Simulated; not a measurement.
# Al₂O₃: a faulty run and its cure

The input below was meant for crystalline Al₂O₃, with LDA, plane waves and PAW.

```yaml
crystal:
  lattice:
    - [1.500843248, 0.8665122532, 5.76671378]
    - [-1.500843248, 0.8665122532, 5.76671378]
    - [0.0, -1.7330245065, 5.76671378]
  atoms:
    - { symbol: Al, position: [0.80706128, 0.80706128, 0.80706128] }
    - { symbol: Al, position: [0.30673961, 0.30673961, 0.30673961] }
    - { symbol: O, position: [0.97182741, 0.97182741, 0.97182741] }
    - { symbol: O, position: [0.41787587, 0.41787587, 0.41787587] }
    - { symbol: O, position: [0.19349481, 0.19349481, 0.19349481] }
total_charge: -1
basis:
  ecutwfc: 420
kpoints:
  mp_grid: { grid: [12, 12, 12] }
hamiltonian:
  xc: lda
scf:
  occupations: { method: fixed }
output:
  forces: true
  stress: true
  eigenvalues: true
```

Command:

```bash
dft run input.yaml --threads 1 --pin off --max-ram 2560MiB --backend cpu --events-out ev --progress --plain --runs-dir out
```

The program printed:

```text
Error: inconsistent input (scf.occupations.method, magnetization): a σ = 0 step fill (method: fixed, or a smearing width below the step floor) cannot realise an odd electron count (25) without a locked total moment — the per-k integer fill puts the same N_el/2 bands in each spin channel …
```

Question: What is the cause?
A. A charge on a gapped cell under fixed occupations
B. Starting moments without spin polarisation
C. A smearing wider than the gap allows
D. Cartesian positions typed as fractional ones
E. A cutoff meant in rydberg typed as eV

Answer: A. An odd number of electrons can't fill whole bands in two equal spin channels. The cure is a smearing, or a spin lock.

Mended input, as a difference:

```diff
 scf:
-  occupations: { method: fixed }
+  occupations: { method: gaussian, width: 0.05 }
```

The mended run converges, with no gap, a pressure of 2.63 GPa.

The mended run took 21 s on 1 thread of Arm Neoverse V1, on a shared host, peak memory 0.41 GiB.